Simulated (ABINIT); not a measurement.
# HfN (Fm-3m) in ABINIT: a series of runs, part 2 of 2

ABINIT 10.8.3 (patched build). Earlier steps stand in the parts before.

## 3. Band structure, WC, spin-orbit coupling, no magnetisation

run.abi

```
# Datasets: ground state, then fixed potential
ndtset 2

# Pseudopotentials
pp_dirpath "./"
pseudos "Hf.GGA_PBE-JTH.xml, N.GGA_PBE-JTH.xml"

# Structure
acell 3.1904657967 3.1904657967 3.1904657967 Angstrom
rprim
     0.0000000000     0.7071067812     0.7071067812
     0.7071067812     0.0000000000     0.7071067812
     0.7071067812     0.7071067812     0.0000000000
ntypat 2
znucl 72 7
natom 2
typat 1 2
xcart
     0.0000000000     0.0000000000     0.0000000000
     2.2560000000     2.2560000000     2.2560000000 Angstrom

# Plane-wave basis
ecut 25.0
pawecutdg 47.0

# Exchange and correlation
ixc 23

# Bands and occupations
occopt 3
tsmear 0.00183747

# Spin
nspinor 2
nspden 1
pawspnorb 1

# SCF cycle
nstep 100

# Output
iomode 3
prtwf 0
prteig 0
prtebands 0
prtden1 1
prtvha1 1
prtvclmb1 1
prtpot1 1

# Dataset 1
kptopt1 4
ngkpt1 10 10 10
nshiftk1 1
shiftk1 0.0 0.0 0.0
nband1 26
tolvrs1 1.0e-9

# Dataset 2: bands along G-X-W-K-G-L-U-W-L-K
iscf2 -2
getden2 1
nband2 34
nbdbuf2 2
tolwfr2 1.0e-12
kptopt2 -9
ndivsm2 8
prteig2 1
prtvol2 -3
kptbounds2
     0.0000000000     0.0000000000     0.0000000000
     0.5000000000     0.0000000000     0.5000000000
     0.5000000000     0.2500000000     0.7500000000
     0.3750000000     0.3750000000     0.7500000000
     0.0000000000     0.0000000000     0.0000000000
     0.5000000000     0.5000000000     0.5000000000
     0.6250000000     0.2500000000     0.6250000000
     0.5000000000     0.2500000000     0.7500000000
     0.5000000000     0.5000000000     0.5000000000
     0.3750000000     0.3750000000     0.7500000000
```

Potentials or basis: JTH PAW PBE v2.0.

The run is started by

```bash
$ abinit run.abi > log 2>&1
```

The run converged. Its results:

```
Free energy                                           : -1640.5630 eV
Band gap on the k mesh                                : none (metal or under the smearing width)
Valence electrons inside the program's atomic spheres : Hf 9.70; N 2.57
```

Levels at the corners of the path, in eV from the Fermi level:
```csv
point,band 13,band 14,band 15,band 16,band 17,band 18,band 19,band 20
Γ,-2.95,-2.95,-2.95,-2.95,-0.52,-0.52,-0.52,-0.52
X,-3.88,-3.88,-3.77,-3.77,-3.49,-3.49,4.04,4.04
W,-5.74,-5.74,-5.19,-5.19,1.03,1.03,1.16,1.16
K,-5.51,-5.51,-4.92,-4.92,-0.90,-0.90,3.82,3.82
Γ,-2.95,-2.95,-2.95,-2.95,-0.52,-0.52,-0.52,-0.52
L,-6.26,-6.26,-6.20,-6.20,3.20,3.20,3.59,3.59
U,-5.51,-5.51,-4.92,-4.92,-0.90,-0.90,3.82,3.82
W,-5.74,-5.74,-5.19,-5.19,1.03,1.03,1.16,1.16
L,-6.26,-6.26,-6.20,-6.20,3.20,3.20,3.59,3.59
K,-5.51,-5.51,-4.92,-4.92,-0.90,-0.90,3.82,3.82
```

Caveat: the cutoff is too short for stress, so the log's stress isn't used; the PAW data sets were made with another functional, which shifts forces and pressure a little.

## 4. Equation of state, PBE

run.abi

```
# Datasets: one volume each
ndtset 7
getwfk -1
scalecart1 3*0.9795861087
scalecart2 3*0.9864848297
scalecart3 3*0.9932883884
scalecart4 3*1.0000000000
scalecart5 3*1.0066227096
scalecart6 3*1.0131594038
scalecart7 3*1.0196128224

# Pseudopotentials
pp_dirpath "./"
pseudos "Hf.GGA_PBE-JTH.xml, N.GGA_PBE-JTH.xml"

# Structure
acell 3*1.0 Angstrom
rprim
     0.0000000000     2.2560000000     2.2560000000
     2.2560000000     0.0000000000     2.2560000000
     2.2560000000     2.2560000000     0.0000000000
ntypat 2
znucl 72 7
natom 2
typat 1 2
xred
     0.0000000000     0.0000000000     0.0000000000
     0.5000000000     0.5000000000     0.5000000000

# Plane-wave basis
ecut 31.0
pawecutdg 53.0

# k points
kptopt 1
ngkpt 10 10 10
nshiftk 1
shiftk 0.0 0.0 0.0

# Exchange and correlation
ixc 11

# Bands and occupations
nband 13
occopt 3
tsmear 0.05 eV

# SCF cycle
nstep 100
tolvrs 1.0e-9

# Output
iomode 3
prtwf 1
prtden 0
prteig 0
prtebands 0
enunit 2
```

The run is started by

```bash
$ abinit run.abi > log 2>&1
```

Hardware: 1 thread of AMD EPYC 7B13 (Zen 3), shared host.

It converged, with:

| Item | Value |
| --- | --- |
| Equilibrium volume | 11.69 Å³/atom |
| Bulk modulus | 270 GPa |
| Pressure derivative of the bulk modulus | 4.3 |

Energy against volume, from the lowest point:
```csv
volume (Å³/atom),energy (meV/atom)
10.793,66.33
11.023,35.34
11.252,14.59
11.482,3.14
11.712,0.00
11.941,4.54
12.171,15.68
```

Caveat: pressures at fixed basis lie under the slope of the energies.

## 5. Equation of state, BLYP+D3(BJ)

run.abi

```
ndtset 7
getwfk -1
scalecart1 3*0.9795861087
scalecart2 3*0.9864848297
scalecart3 3*0.9932883884
scalecart4 3*1.0000000000
scalecart5 3*1.0066227096
scalecart6 3*1.0131594038
scalecart7 3*1.0196128224

pp_dirpath "./"
pseudos "Hf.GGA_PBE-JTH.xml, N.GGA_PBE-JTH.xml"

acell 3*1.0
rprim
     0.0000000000     4.2632221372     4.2632221372
     4.2632221372     0.0000000000     4.2632221372
     4.2632221372     4.2632221372     0.0000000000
ntypat 2
znucl 72 7
natom 2
typat 1 2
xred
     0.0000000000     0.0000000000     0.0000000000
     0.5000000000     0.5000000000     0.5000000000

ecut 25.0
pawecutdg 47.0

kptopt 1
ngkpt 10 10 10
nshiftk 1
shiftk 0.0 0.0 0.0

ixc -106131
vdw_xc 7

nband 13
occopt 3
tsmear 0.05 eV

nstep 100
tolvrs 1.0e-9

iomode 3
prtwf 1
prtden 0
prteig 0
prtebands 0
enunit 1
```

Potentials or basis: JTH PAW PBE v2.0.

The run is started by

```bash
$ abinit run.abi > log 2>&1
```

run.abo:

```text
.Version 10.8.3 of ABINIT
 DATASET    1 : space group Fm -3 m (#225); Bravais cF (face-center cubic)
================================================================================
 Values of the parameters that define the memory need for DATASET  1.
     intxc =       0    ionmov =       0      iscf =      17    lmnmax =      18
     lnmax =       6     mgfft =      30  mpssoang =       3    mqgrid =    3001
     natom =       2  nloc_mem =       2    nspden =       1   nspinor =       1
    nsppol =       1      nsym =      48    n1xccc =       1    ntypat =       2
    occopt =       3   xclevel =       2
       mpw =         891          nfft =       27000          nkpt =          47
 PAW method is used; the additional fine FFT grid is defined by:
   mgfftf=        40    nfftf =     64000
================================================================================
================================================================================
[... 71 lines left out ...]
 DATASET    7 : space group Fm -3 m (#225); Bravais cF (face-center cubic)
[... 1440 lines left out ...]
                      -0.0000000000E+00 -0.0000000000E+00 -0.0000000000E+00
            fcart5    -0.0000000000E+00 -0.0000000000E+00 -0.0000000000E+00
                      -0.0000000000E+00 -0.0000000000E+00 -0.0000000000E+00
[... 38 lines left out ...]
                       0.0000000000E+00  0.0000000000E+00  0.0000000000E+00
           xangst1     0.0000000000E+00  0.0000000000E+00  0.0000000000E+00
                       2.2099462598E+00  2.2099462598E+00  2.2099462598E+00
           xangst2     0.0000000000E+00  0.0000000000E+00  0.0000000000E+00
                       2.2255097743E+00  2.2255097743E+00  2.2255097743E+00
           xangst3     0.0000000000E+00  0.0000000000E+00  0.0000000000E+00
                       2.2408586027E+00  2.2408586027E+00  2.2408586027E+00
           xangst4     0.0000000000E+00  0.0000000000E+00  0.0000000000E+00
                       2.2559999985E+00  2.2559999985E+00  2.2559999985E+00
           xangst5     0.0000000000E+00  0.0000000000E+00  0.0000000000E+00
                       2.2709408313E+00  2.2709408313E+00  2.2709408313E+00
           xangst6     0.0000000000E+00  0.0000000000E+00  0.0000000000E+00
                       2.2856876134E+00  2.2856876134E+00  2.2856876134E+00
           xangst7     0.0000000000E+00  0.0000000000E+00  0.0000000000E+00
                       2.3002465258E+00  2.3002465258E+00  2.3002465258E+00
             xred      0.0000000000E+00  0.0000000000E+00  0.0000000000E+00
                       5.0000000000E-01  5.0000000000E-01  5.0000000000E-01
 Calculation completed.
```

Results:

```yaml
Equilibrium_volume: 11.50 Å³/atom
Bulk_modulus: 278 GPa
Pressure_derivative_of_the_bulk_modulus: 4.4
```

Energy against volume, from the lowest point:
| volume (Å³/atom) | energy (meV/atom) |
| --- | --- |
| 10.793 | 41.91 |
| 11.023 | 18.37 |
| 11.252 | 4.62 |
| 11.482 | 0.00 |
| 11.712 | 3.36 |
| 11.941 | 13.91 |
| 12.171 | 30.91 |

Caveat: the cutoff is too short for stress, so the log's stress isn't used; pressures at fixed basis lie under the slope of the energies; the PAW data sets were made with another functional, which shifts forces and pressure a little.

## 6. The runs side by side

| task | level | potentials or basis | spin | cutoff (eV) | fine-grid cutoff | gap on the mesh (eV) | V0 of scaled cells (Å³/atom) | B0 (GPa) |
| --- | --- | --- | --- | --- | --- | --- | --- | --- |
| band structure | PBE | PseudoDojo NC SR PBE v0.4.1 standard | off | 1143 | - | none | - | - |
| band structure | WC | JTH PAW PBE v2.0 | SOC, no magnetisation | 680 | 1278.94 eV | none | - | - |
| equation of state | PBE | JTH PAW PBE v2.0 | off | 844 | 1442.2 eV | - | 11.69 | 270 |
| equation of state | BLYP+D3(BJ) | JTH PAW PBE v2.0 | off | 680 | 1278.94 eV | - | 11.50 | 278 |

Alike in all rows: cell as given; k mesh 10 × 10 × 10; smearing fermi-dirac 0.05 eV.

Caveats: the PAW data sets were made with another functional, which shifts forces and pressure a little (some runs); pressures at fixed basis lie under the slope of the energies (some runs); spin-orbit coupling is left out, which moves the levels of the heavy elements (some runs).

Absolute energies hang on the potentials; compare differences alone.
